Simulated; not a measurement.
# MnRh: strain energy, fitted

MnRh, Pm-3m, a = 3.033 Å. The structure is a COD entry; whether it is the stable form wasn't checked. The program: PBE, PAW, 420 eV, Γ-centred 14×14×14 mesh on 2 atoms, Gaussian smearing 0.10 eV; collinear spin, largest moment 3.5 μB. Series: equal strain along all axes, cell held, atoms fixed by symmetry; x is the strain in per cent. y is the free energy over the unstrained cell, V0 = 13.945 Å³/atom.

```tsv
x (%)	y (meV/atom)
-6.0	?
-4.0	133.33
-2.0	30.96
0.0	0.00
2.0	26.72
4.0	98.16
6.0	202.73
```

Problem. Fit y = c2 x² + c3 x³ to the other rows, turn c2 into a modulus, and predict the missing energy.

Solution. Least squares on the rows shown. y = 7.2450 x² − 0.26979 x³. In eV per unit strain² c2 is 72.45; the stiffness is B for this strain (E = 9/2 B V0 ε², shape held): 2 × 72.45 × 160.2 / (9 × 13.945) = 185 GPa. At x = -6.0 the fit asked for gives 319.09 meV/atom. The run gave 324.22 meV/atom, so the fit is 5.13 meV/atom too low, 1.6 % of the span of the series, against an rms of 0.26 meV/atom on the fitted rows. The row lies outside the fitted range. With a term in x⁴ added, a fit to the same known rows predicts 321.35 meV/atom, which recovers part of the miss; the known rows don't hold the rest.

Only parallel moments were tried here. The moments are parallel here; the real alloy orders antiferromagnetically, with another cell and stiffness.

Time and hardware: 7 of the runs behind this (PBE single point; inputs of 2 atoms) needed 13 to 22 s of wall time each (median 21 s), on one thread (processor not recorded). The program was a development build.
